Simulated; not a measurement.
# Ta2C: element swaps in one structure, part 4 of 4

The structure type of Ta2C is kept and its elements are changed: Ta → Nb; Ta → Mo. Wanted are volume, gap and formation energy of each.

DFT r2SCAN, scalar-relativistic, plane waves, PAW.

### 9 Full relaxation (Mo2C)

The input, input.yaml:

```yaml
crystal:
  lattice:
    - [3.0519630862, 0.0, 0.0]
    - [-1.5259815431, 2.6430775641, 0.0]
    - [0.0, 0.0, 4.6483232414]
  atoms:
    - { symbol: Mo, position: [0.3333333333, 0.6666666667, 0.2498473889] }
    - { symbol: Mo, position: [0.6666666667, 0.3333333333, 0.7501526111] }
    - { symbol: C, position: [0.0, 0.0, 0.0] }
basis:
  ecutwfc: 500
kpoints:
  mp_grid: { grid: [18, 18, 10] }
hamiltonian:
  xc: r2scan
scf:
  occupations: { method: gaussian, width: 0.1 }
output:
  forces: true
  stress: true
  eigenvalues: true
relax:
  adjacent_minimum: "off"
  f_tol: 0.01
  max_steps: 60
  cell: { stress_tol: 0.1 }
```

On the command line:

```
$ dft run input.yaml --threads 1 --pin off --max-ram 2560MiB --backend cpu --events-out ev --progress --plain --runs-dir out
```

The log of the run:

```text
Warning: RAYON_NUM_THREADS=1 ignored (pool sized by the plan → 1); use --threads N
Engine: dft, aarch64-unknown-linux-gnu
Pseudopotentials: kind: paw
Pseudopotential: Mo, paw, valence charge 14, recommended cutoff 500 eV (meta_gga), Mo.paw
Pseudopotential: C, paw, valence charge 4, recommended cutoff 500 eV (meta_gga), C.paw
Functional definition: r2SCAN
  parameter k0 = 0.174
  parameter k1 = 0.065
  parameter a1 = 4.9479
  exchange = r2scan_x(k0 = k0, k1 = k1, a1 = a1)
  correlation = r2scan_c
Crystal: 3 atoms, lattice volume = 37.496 Å³
Basis set: ecut = 500 eV, 953 PW (Γ), exchange–correlation on 96×96×144 points (64 copies of the dense FFT grid, shifted against one another)
Bands: 20, of which v1, the nominal top of the filled ones, is band 16 counted from 1 (15 counted from 0)
Symmetry: 12 space group operations
Space group: P-3m1 (ITA 164), of the structure as read, at distance tolerance 3.3e-5 Å
k-points: 330 of 3240
Non-local potential: Mo, projectors of the file, l = 0: 3, l = 1: 2, l = 2: 2, l = 3: 1
Non-local potential: C, projectors of the file, l = 0: 2, l = 1: 2, l = 2: 1
PAW form: soft (Blöchl's): semilocal exchange-correlation on the pseudo side does not see the compensation charge
PAW frozen core: Mo, regenerated for the run's functional (the file was generated under x = pbe(κ = 0.804, μ = 0.2195149727645171), c = pbe(β = 0.06672455060314922))
PAW frozen core: C, regenerated for the run's functional (the file was generated under x = pbe(κ = 0.804, μ = 0.2195149727645171), c = pbe(β = 0.06672455060314922))
PAW one-centre angular grid: Mo, 590 points (default); XC on 160 Gauss nodes
PAW one-centre angular grid: C, 302 points (default); XC on 239 of its mesh's 2573 points in the sphere
Initial density: superposition of atomic densities (neutral atoms: chi_scale 0, normalization atom), corrected by the library's trained network
Initial wavefunctions: pseudopotential atomic-orbital guess
Functional: x = r2scan, c = r2scan; τ floored in thin density (d = 2e-4 eV/Å³)
SCF iter   1: F=—  HF=-10187.039616 eV  |F-HF|=—  |Δ(HF+E_count)|=         —  Δρ=9.71e-3  dr2=1.80e-2  dr2_τ=1.51e-1  ethr=1.77e-3  ⟨swp⟩=5.3  Hψ=29234  notcnv=0
preconditioner: auto → none  [metal: Δε(μ)=0.003 eV  Ē_g=6.758 eV  σ=0.100 eV  W_gap=0.02  n_scr=8 (ndim 8)  ℏωp=24.3 eV  f_vac=0.000  D(μ)=1.28/eV (n_scr^D=8)  sad-step TF]
SCF iter   2: F=—  HF=-10187.065033 eV  |F-HF|=—  |Δ(HF+E_count)|=   2.54e-2  Δρ=5.80e-3  dr2=6.24e-3  dr2_τ=2.64e-4  ethr=5.64e-5  ⟨swp⟩=2.3  Hψ=12866  notcnv=0  defer=3
SCF iter   3: F=—  HF=-10187.066209 eV  |F-HF|=—  |Δ(HF+E_count)|=   1.18e-3  Δρ=7.59e-4  dr2=3.25e-4  dr2_τ=1.38e-5  ethr=1.95e-5  ⟨swp⟩=2.4  Hψ=11212  notcnv=0  defer=3
SCF iter   4: F=—  HF=-10187.066231 eV  |F-HF|=—  |Δ(HF+E_count)|=   2.21e-5  Δρ=4.06e-4  dr2=1.19e-4  dr2_τ=6.82e-6  ethr=1.02e-6  ⟨swp⟩=2.3  Hψ=10907  notcnv=0  defer=3
SCF iter   5: F=—  HF=-10187.066229 eV  |F-HF|=—  |Δ(HF+E_count)|=   1.74e-6  Δρ=2.56e-4  dr2=3.86e-5  dr2_τ=3.58e-6  ethr=3.71e-7  ⟨swp⟩=2.0  Hψ=9380  notcnv=0  defer=3
SCF iter   6: F=—  HF=-10187.066224 eV  |F-HF|=—  |Δ(HF+E_count)|=   5.08e-6  Δρ=7.58e-5  dr2=2.08e-6  dr2_τ=4.56e-7  ethr=1.21e-7  ⟨swp⟩=2.0  Hψ=8868  notcnv=0  defer=3
SCF iter   7: F=—  HF=-10187.066225 eV  |F-HF|=—  |Δ(HF+E_count)|=   1.26e-6  Δρ=2.93e-5  dr2=2.79e-7  dr2_τ=7.44e-9  ethr=6.49e-9  ⟨swp⟩=2.2  Hψ=9346  notcnv=0  defer=3
SCF iter   8: F=-10187.066226 eV  HF=-10187.066226 eV  |F-HF|=4.48e-9  |Δ(HF+E_count)|=   2.34e-7  Δρ=6.42e-6  dr2=1.21e-8  dr2_τ=5.14e-10  ethr=3.13e-10  ⟨swp⟩=5.9  Hψ=26117  notcnv=0
SCF 1 converged in 8 iterations: F = -10187.066226 eV  dr2 = 1.21e-8
relax step   1: F+E_penalty+E_count = -10187.06622565 eV  Δ(F+E_penalty+E_count) = +0.000e0 eV  max|allowed force component| = 8.896e-2 eV/Å  Δτ_max = 0.0000 Å  P = -0.022 GPa  Ω = 37.496 Å³  (8 SCF iters, dr2 threshold 1.00e-7 eV, accepted)
Crystal: 3 atoms, lattice volume = 37.246 Å³
Initial density: handed on by an earlier stage of this run
Initial wavefunctions: those handed on with the density
iter 1 solved again at ethr=1.95e-6 eV; its pass at ethr=3.10e-3 eV (dr2=6.25e-4 eV) is discarded
SCF iter   1: F=—  HF=-10187.050259 eV  |F-HF|=—  |Δ(HF+E_count)|=         —  Δρ=1.36e-3  dr2=5.43e-4  dr2_τ=2.10e-2  ethr=1.95e-6  ⟨swp⟩=2.5  Hψ=42202  notcnv=0
preconditioner: auto → none  [metal: Δε(μ)=0.006 eV  Ē_g=6.757 eV  σ=0.100 eV  W_gap=0.03  n_scr=8 (ndim 8)  ℏωp=24.3 eV  f_vac=0.000  D(μ)=1.30/eV (n_scr^D=8)]
SCF iter   2: F=—  HF=-10187.064004 eV  |F-HF|=—  |Δ(HF+E_count)|=   1.37e-2  Δρ=8.02e-4  dr2=2.20e-4  dr2_τ=1.66e-5  ethr=1.70e-6  ⟨swp⟩=2.0  Hψ=11962  notcnv=0
SCF iter   3: F=—  HF=-10187.064021 eV  |F-HF|=—  |Δ(HF+E_count)|=   1.65e-5  Δρ=5.40e-4  dr2=6.95e-5  dr2_τ=1.51e-5  ethr=6.89e-7  ⟨swp⟩=2.0  Hψ=9304  notcnv=0
SCF iter   4: F=—  HF=-10187.064039 eV  |F-HF|=—  |Δ(HF+E_count)|=   1.82e-5  Δρ=2.49e-4  dr2=9.27e-6  dr2_τ=2.95e-6  ethr=2.17e-7  ⟨swp⟩=2.0  Hψ=9135  notcnv=0
SCF iter   5: F=—  HF=-10187.064046 eV  |F-HF|=—  |Δ(HF+E_count)|=   7.30e-6  Δρ=9.06e-5  dr2=1.60e-6  dr2_τ=4.77e-7  ethr=2.90e-8  ⟨swp⟩=2.3  Hψ=10567  notcnv=0
SCF iter   6: F=-10187.064047 eV  HF=-10187.064047 eV  |F-HF|=3.84e-8  |Δ(HF+E_count)|=   6.55e-7  Δρ=2.16e-5  dr2=1.42e-7  dr2_τ=1.11e-8  ethr=9.37e-10  ⟨swp⟩=2.9  Hψ=27391  notcnv=0
SCF 2 converged in 6 iterations: F = -10187.064047 eV  dr2 = 1.42e-7
relax step   2: F+E_penalty+E_count = -10187.06404709 eV  Δ(F+E_penalty+E_count) = +2.179e-3 eV  max|allowed force component| = 1.765e-1 eV/Å  Δτ_max = 0.0100 Å  P = +1.259 GPa  Ω = 37.246 Å³  energy of the carried Pulay correction = +1.294e-4 eV  (6 SCF iters, dr2 threshold 3.00e-7 eV, rejected (line search))
Crystal: 3 atoms, lattice volume = 37.473 Å³
iter 1 solved again at ethr=9.13e-7 eV; its pass at ethr=3.10e-3 eV (dr2=2.92e-4 eV) is discarded
SCF iter   1: F=—  HF=-10187.058296 eV  |F-HF|=—  |Δ(HF+E_count)|=         —  Δρ=9.69e-4  dr2=2.74e-4  dr2_τ=1.10e-2  ethr=9.13e-7  ⟨swp⟩=3.4  Hψ=44065  notcnv=0
preconditioner: auto → none  [metal: Δε(μ)=0.010 eV  Ē_g=6.730 eV  σ=0.100 eV  W_gap=0.06  n_scr=8 (ndim 8)  ℏωp=24.3 eV  f_vac=0.000  D(μ)=1.28/eV (n_scr^D=8)]
SCF iter   2: F=—  HF=-10187.066517 eV  |F-HF|=—  |Δ(HF+E_count)|=   8.22e-3  Δρ=6.21e-4  dr2=1.36e-4  dr2_τ=9.82e-6  ethr=8.56e-7  ⟨swp⟩=2.0  Hψ=11966  notcnv=0
SCF iter   3: F=—  HF=-10187.066518 eV  |F-HF|=—  |Δ(HF+E_count)|=   6.50e-7  Δρ=4.08e-4  dr2=3.25e-5  dr2_τ=8.20e-6  ethr=4.25e-7  ⟨swp⟩=2.0  Hψ=9286  notcnv=0
SCF iter   4: F=—  HF=-10187.066532 eV  |F-HF|=—  |Δ(HF+E_count)|=   1.43e-5  Δρ=1.98e-4  dr2=7.00e-6  dr2_τ=2.23e-6  ethr=1.02e-7  ⟨swp⟩=2.0  Hψ=9265  notcnv=0
SCF iter   5: F=—  HF=-10187.066536 eV  |F-HF|=—  |Δ(HF+E_count)|=   3.80e-6  Δρ=6.65e-5  dr2=6.62e-7  dr2_τ=3.26e-7  ethr=2.19e-8  ⟨swp⟩=2.0  Hψ=9408  notcnv=0
SCF iter   6: F=—  HF=-10187.066536 eV  |F-HF|=—  |Δ(HF+E_count)|=   4.86e-8  Δρ=1.72e-5  dr2=9.57e-8  dr2_τ=8.81e-9  ethr=2.07e-9  ⟨swp⟩=2.4  Hψ=11504  notcnv=0
SCF iter   7: F=—  HF=-10187.066536 eV  |F-HF|=—  |Δ(HF+E_count)|=   1.43e-8  Δρ=3.66e-6  dr2=4.55e-9  dr2_τ=1.64e-10  ethr=2.99e-10  ⟨swp⟩=2.7  Hψ=10990  notcnv=0
SCF iter   8: F=-10187.066536 eV  HF=-10187.066536 eV  |F-HF|=5.46e-12  |Δ(HF+E_count)|=  2.18e-11  Δρ=4.28e-7  dr2=6.70e-11  dr2_τ=2.85e-12  ethr=1.00e-12  ⟨swp⟩=3.9  Hψ=29008  notcnv=0
SCF 3 converged in 8 iterations: F = -10187.066536 eV  dr2 = 6.70e-11
relax step   3: F+E_penalty+E_count = -10187.06653575 eV  Δ(F+E_penalty+E_count) = -3.101e-4 eV  max|allowed force component| = 9.392e-4 eV/Å  Δτ_max = 0.0030 Å  P = -0.091 GPa  Ω = 37.473 Å³  energy of the carried Pulay correction = +1.167e-5 eV  (8 SCF iters, accepted)
Crystal: 3 atoms, lattice volume = 37.457 Å³
iter 1 solved again at ethr=5.99e-9 eV; its pass at ethr=3.10e-3 eV (dr2=1.92e-6 eV) is discarded
SCF iter   1: F=—  HF=-10187.066532 eV  |F-HF|=—  |Δ(HF+E_count)|=         —  Δρ=6.38e-5  dr2=1.64e-6  dr2_τ=1.53e-5  ethr=5.99e-9  ⟨swp⟩=3.7  Hψ=43905  notcnv=0
preconditioner: auto → none  [metal: Δε(μ)=0.006 eV  Ē_g=6.735 eV  σ=0.100 eV  W_gap=0.04  n_scr=8 (ndim 8)  ℏωp=24.3 eV  f_vac=0.000  D(μ)=1.28/eV (n_scr^D=8)]
SCF iter   2: F=—  HF=-10187.066549 eV  |F-HF|=—  |Δ(HF+E_count)|=   1.70e-5  Δρ=3.39e-5  dr2=2.74e-7  dr2_τ=9.90e-8  ethr=5.14e-9  ⟨swp⟩=2.0  Hψ=11933  notcnv=0
SCF iter   3: F=—  HF=-10187.066549 eV  |F-HF|=—  |Δ(HF+E_count)|=   2.01e-8  Δρ=1.91e-5  dr2=8.79e-8  dr2_τ=8.69e-9  ethr=8.55e-10  ⟨swp⟩=2.0  Hψ=9282  notcnv=0
SCF iter   4: F=—  HF=-10187.066549 eV  |F-HF|=—  |Δ(HF+E_count)|=   4.56e-8  Δρ=9.66e-6  dr2=7.38e-8  dr2_τ=5.97e-9  ethr=1.12e-10  ⟨swp⟩=5.0  Hψ=24363  notcnv=0
SCF iter   5: F=-10187.066549 eV  HF=-10187.066549 eV  |F-HF|=1.13e-9  |Δ(HF+E_count)|=   9.37e-9  Δρ=3.07e-6  dr2=2.77e-9  dr2_τ=2.54e-10  ethr=1.12e-10  ⟨swp⟩=3.0  Hψ=23625  notcnv=0
SCF 4 converged in 5 iterations: F = -10187.066549 eV  dr2 = 2.77e-9
relax step   4: F+E_penalty+E_count = -10187.06654946 eV  Δ(F+E_penalty+E_count) = -1.371e-5 eV  max|allowed force component| = 2.535e-4 eV/Å  Δτ_max = 0.0002 Å  P = +0.033 GPa  Ω = 37.457 Å³  energy of the carried Pulay correction = +2.035e-5 eV  (5 SCF iters, dr2 threshold 3.57e-8 eV, accepted)
Initial wavefunctions: pseudopotential atomic-orbital guess (no wavefunctions were taken with the density)
iter 1 solved again at ethr=1.10e-7 eV; its pass at ethr=3.10e-3 eV (dr2=3.51e-5 eV) is discarded
SCF iter   1: F=—  HF=-10187.066530 eV  |F-HF|=—  |Δ(HF+E_count)|=         —  Δρ=4.69e-6  dr2=3.45e-9  dr2_τ=5.84e-9  ethr=1.10e-7  ⟨swp⟩=4.0  Hψ=47642  notcnv=0
eigensolver tolerance schedule: the retry pair's looser diagonalisation over-reported the residual by 10183.42 of it (diagonalisation noise at 0.56 of the residual, at the tolerance the schedule requests for it); recorded, not acted on — ethr = c·dr2/N_el stays at c = 1.0e-1
preconditioner: auto → none  [metal: Δε(μ)=0.007 eV  Ē_g=6.735 eV  σ=0.100 eV  W_gap=0.04  n_scr=8 (ndim 8)  ℏωp=24.3 eV  f_vac=0.000  D(μ)=1.28/eV (n_scr^D=8)]
SCF iter   2: F=—  HF=-10187.066529 eV  |F-HF|=—  |Δ(HF+E_count)|=   8.07e-7  Δρ=2.25e-6  dr2=1.07e-9  dr2_τ=2.59e-10  ethr=1.08e-11  ⟨swp⟩=3.3  Hψ=14677  notcnv=0
SCF iter   3: F=—  HF=-10187.066529 eV  |F-HF|=—  |Δ(HF+E_count)|=  1.44e-10  Δρ=1.42e-6  dr2=3.90e-10  dr2_τ=9.69e-11  ethr=3.35e-12  ⟨swp⟩=2.0  Hψ=9274  notcnv=0
SCF iter   4: F=-10187.066529 eV  HF=-10187.066529 eV  |F-HF|=5.09e-11  |Δ(HF+E_count)|=  7.82e-11  Δρ=7.20e-7  dr2=4.71e-11  dr2_τ=2.73e-11  ethr=1.00e-12  ⟨swp⟩=3.3  Hψ=26824  notcnv=0
SCF 5 converged in 4 iterations: F = -10187.066529 eV  dr2 = 4.71e-11
relax step   5: F+E_penalty+E_count = -10187.06652887 eV  Δ(F+E_penalty+E_count) = +2.059e-5 eV  max|allowed force component| = 2.108e-4 eV/Å  Δτ_max = 0.0000 Å  P = +0.033 GPa  Ω = 37.457 Å³  stress off target by 4.00e-2 GPa  SCF on the basis re-selected at this cell (its energy is not comparable with the rows above)  (4 SCF iters)
basis re-selected at this cell: Δ(F+E_penalty+E_count) = +2.059e-5 eV, ΔP = -0.000 GPa vs the last step (what re-selecting the basis moved, of the pressure what is left beyond the Pulay correction that the steps carried, after the strain that the cell walked since its last selection, with what the two solves' SCF thresholds leave and, on support functions, any second-order correction that the steps lacked; it is no measure of the basis error at this ecutwfc). This SCF's stress stands 4.00e-2 GPa from its target on what of the cell is left free (relax.cell.stress_tol is 1.00e-1 GPa) and its largest allowed force component is 2.11e-4 eV/Å (relax.f_tol is 1.00e-2 eV/Å): within both
SCF converged after 4 iterations
Free energy (F): -10187.066529 eV
Harris-Foulkes:  -10187.066529 eV  (|F-HF|=5.09e-11)
Internal energy: -10187.060144 eV  (E = F + TS)
E sigma→0 (E₀):  -10187.063336 eV
Entropy (-TS):   -0.006385 eV (-2.128 meV/atom)
Fermi energy:    19.944292 eV
--- Per-component energies (eV) ---
  E_band       = -140.283519
  E_kinetic    = 969.704284
  E_local      = -1732.188836  (includes V_loc(G=0)·N_el)
  E_nonlocal   = 310.007977
  E_hartree    = 574.015478
  E_xc         = -405.124403
  E_vxc        = -578.908076  (∫ρ·V_xc dr)
  E_paw        = -6534.345215  (= ΣΔE_a)
  E_vpaw       = -294.304647  (= ΣTr[D̂ρ^β])
  E_aug_tail   = 0.000003  (compensation charges beyond the density's cutoff)
  E_vtau       = 37.374747  (kinetic-family band-sum trace: ∫τ·v_τ [+ j·A + Jᵃ·Aᵃ] dr)
  E_ewald      = -3368.662250
  E_core_change = -0.467181  (= ΣΔE_core)
  E_smearing   = -0.006385  (= −TS)
  E_closure    = -0.000000  (closes the sum)
  Σ components = -10187.066529   (vs F -10187.066529, Δ=0.00e0)
--- Forces (eV/Å), atoms counted from 1 ---
  atom   1  Mo     0.00000000     0.00000000     0.00021078
  atom   2  Mo     0.00000000    -0.00000000    -0.00021078
  atom   3  C      0.00000000    -0.00000000     0.00000000
  max |Σ_I F_I| component: 1.18e-30 eV/Å
--- Stress (GPa, compression-positive) ---
        0.039969       0.000000       0.000000
        0.000000       0.039969       0.000000
        0.000000       0.000000       0.019679
  P = ⅓ Tr σ = 0.0332 GPa (0.332 kbar)
--- Band table (eV; the first three rows and the last of 330) ---
  k-point 0: bands = ["-43.6887", "-43.5079", "-17.5395", "-16.7689", "-16.7689", "-16.6152", "-16.6152", "-16.4540", "5.9882", "12.3394", "14.6265", "14.6265", "17.1187", "18.6046", "18.6457", "18.6457", "18.8230", "18.8230", "20.5139", "20.5139"]
  k-point 1: bands = ["-43.6843", "-43.5124", "-17.5147", "-16.7652", "-16.7652", "-16.6189", "-16.6189", "-16.4820", "6.0257", "12.3145", "14.5913", "14.5913", "17.1092", "18.4896", "18.5457", "18.5457", "18.9297", "18.9297", "20.6649", "20.6649"]
  k-point 2: bands = ["-43.6717", "-43.5253", "-17.4427", "-16.7544", "-16.7544", "-16.6299", "-16.6299", "-16.5625", "6.1266", "12.2429", "14.5050", "14.5050", "17.0901", "18.2378", "18.2923", "18.2923", "19.2850", "19.2850", "20.9857", "20.9857"]
  k-point 329: bands = ["-43.5194", "-43.5194", "-17.3298", "-17.3298", "-17.1648", "-17.0894", "-16.6352", "-16.6352", "7.2188", "13.2309", "13.2309", "14.5814", "17.1783", "17.6070", "17.6070", "19.4512", "20.4319", "20.4319", "23.2749", "23.2749"]
--- Relaxed structure (4 steps of the walk, 3 accepted, 1 SCFs on fresh bases) ---
  F+E_penalty+E_count = -10187.06652887 eV   max|allowed force component| = 2.108e-4 eV/Å   (the final SCF, on the basis selected at the relaxed cell)
  cell:  # Å, volume = 37.4566 Å³
    - [3.0516678728354028, 0.0, 0.0]
    - [-1.5258339364177014, 2.6428219017882784, -6.488992519775345e-33]
    - [0.0, -1.1412050540193923e-32, 4.644334119025679]
  atoms:
    - { symbol: Mo, position: [0.3333333333333333, 0.6666666666666666, 0.2505244115663969] }
    - { symbol: Mo, position: [0.6666666666666666, 0.3333333333333333, 0.7494755884336032] }
    - { symbol: C, position: [4.338443157270305e-35, -1.1591269220898192e-69, 1.9437155367286094e-21] }
```

It took 2.6 min on 1 thread of Arm Neoverse V1, shared host; peak memory 0.62 GiB.

Step by step:

```
step  E - E(step 1) (eV/cell)  largest force component (eV/Å)  pressure (GPa)  volume (Å³)
   1                   0.0000                          0.0890           -0.02        37.50
   2                   0.0022                          0.1765            1.26        37.25
   3                  -0.0003                          0.0009           -0.09        37.47
   4                  -0.0003                          0.0003            0.03        37.46
   5                  -0.0003                          0.0002            0.03        37.46
```

Step 1 is the start. Step 5 repeats the geometry before it on a plane-wave basis chosen anew for that cell, so its energy need not be comparable with the rows above. Step 2 was tried and not accepted.

|  | before | after | change |
| --- | --- | --- | --- |
| a (Å) | 3.052 | 3.052 | 0.0 % |
| b (Å) | 3.052 | 3.052 | 0.0 % |
| c (Å) | 4.648 | 4.644 | -0.1 % |
| volume (Å³/atom) | 12.50 | 12.49 | -0.1 % |
| shortest distance (Å) | 2.110 | 2.111 | 0.0 % |
| space group (0.01 Å) | P-3m1 | P-3m1 | same |

The run keeps the 12 symmetry operations of the start, so it could not have lowered the symmetry.

### 10 Comparison

```tsv
swap	formula	volume (Å³/atom)	a (Å)	b (Å)	c (Å)	gap (eV)	space group	ΔH_f (eV/atom)
none	Ta2C	13.80	3.110	3.110	4.942	metal	P-3m1 (164)	-0.698
Ta → Nb	Nb2C	14.13	3.134	3.134	4.982	metal	P-3m1 (164)	-0.580
Ta → Mo	Mo2C	12.49	3.052	3.052	4.644	metal	P-3m1 (164)	-0.065
```

Lengths are those of the computed cell. ΔH_f is taken against the elements in their standard states, computed with the same functional; temperature and zero-point motion are left out.

### 11 Outcome

The summary covers parts 1 to 4.

```
      quantity                                                value
Ta → Nb (Nb2C)  14.13 Å³/atom, gap none (metal), ΔH_f -0.58 eV/atom
Ta → Mo (Mo2C)  12.49 Å³/atom, gap none (metal), ΔH_f -0.07 eV/atom
```

What this shows: The volume per atom runs from -9.5 % (Mo2C) to +2.4 % (Nb2C) against the relaxed parent. All of them are metals at this level. Ta2C has the lowest formation energy in this structure (-0.70 eV/atom). A negative value alone does not show stability: other structures and competing compounds were not computed. The runs treat Ta without spin-orbit coupling.
